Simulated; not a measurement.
A 4-atom cell of Cd2TeSe (P-4m2) from a materials database, relaxed with r2SCAN. Space group P-4m2 (No. 115), tetragonal; a = 4.496 Å, c = 6.324 Å in the conventional setting, 31.95 Å³ an atom. Cd has 2 Se at 2.68 Å and 2 Te at 2.81 Å; Te has 4 Cd at 2.81 Å; Se has 4 Cd at 2.68 Å.

```cif
data_structure
_symmetry_space_group_name_H-M 'P-4m2'
_symmetry_Int_Tables_number 115
_cell_length_a 4.4956
_cell_length_b 4.4956
_cell_length_c 6.3241
_cell_angle_alpha 90.000
_cell_angle_beta 90.000
_cell_angle_gamma 90.000
_cell_volume 127.82
loop_
_atom_site_label
_atom_site_type_symbol
_atom_site_symmetry_multiplicity
_atom_site_Wyckoff_symbol
_atom_site_fract_x
_atom_site_fract_y
_atom_site_fract_z
_atom_site_occupancy
Cd1 Cd 2 g 0.50000 0.00000 0.76782 1
Te1 Te 1 d 0.00000 0.00000 0.50000 1
Se1 Se 1 b 0.50000 0.50000 0.00000 1
```

4 runs of a PAW code on this cell differ in the functional (and in the settings that go with it). Levels are in eV from each run's valence top; v1 is the last filled band, c1 the first empty one.

Run A, mean stress +1.2 GPa (compression positive):
```tsv
point	v5	v3	v1	c1	c2	c3
Γ	-1.89	-0.07	0.00	0.46	2.96	3.08
X	-3.57	-2.02	-0.43	3.01	3.57	5.00
M	-4.14	-1.79	-1.61	2.76	2.94	3.11
```

Run B, mean stress +0.1 GPa (compression positive):
```tsv
point	v5	v3	v1	c1	c2	c3
Γ	-2.10	-0.07	0.00	1.93	4.34	4.62
X	-3.85	-2.19	-0.46	4.65	5.25	6.52
M	-4.51	-1.97	-1.74	4.11	4.31	4.64
```

Run C, mean stress -2.9 GPa (compression positive):
```tsv
point	v5	v3	v1	c1	c2	c3
Γ	-1.92	-0.07	0.00	0.20	2.77	2.94
X	-3.65	-2.07	-0.45	2.84	3.42	4.87
M	-4.22	-1.82	-1.63	2.58	2.76	2.97
```

Run D, mean stress 0.0 GPa (compression positive):
```tsv
point	v5	v3	v1	c1	c2	c3
Γ	-1.94	-0.08	0.00	0.92	3.27	3.43
X	-3.57	-2.05	-0.43	3.44	4.05	5.30
M	-4.16	-1.83	-1.65	3.05	3.23	3.46
```

Q: Match the runs to LDA, PBE, r2SCAN, PBE0.

A: A is PBE, B is PBE0, C is LDA, D is r2SCAN. In order of the gap: LDA 0.20, PBE 0.46, r2SCAN 0.92, PBE0 1.93 eV.

(Simulation; spin polarisation is off.)

Spin-orbit coupling is left out, which matters wherever the heavy atoms make up the band edges.

The stress of a hybrid is loosely converged in these runs.

The meshes of the hybrids are coarse, so their gaps aren't converged to the digits shown.

Wall-clock times with 4 atoms in the input: LDA single point, 9.1 s; PBE band structure, 19 s; r2SCAN single point, 24 s; PBE relaxation, 32 s; r2SCAN relaxation, 75 s; PBE0 single point, 2.9 min. They ran on 2 threads of Arm Neoverse V1. Launch command: `dft run input.yaml --threads 2 --pin off --max-ram 2211MiB --backend cpu --events-out ev --progress --plain --runs-dir out`. This isn't a like-for-like benchmark. The hosts were shared, and the program was a development build.
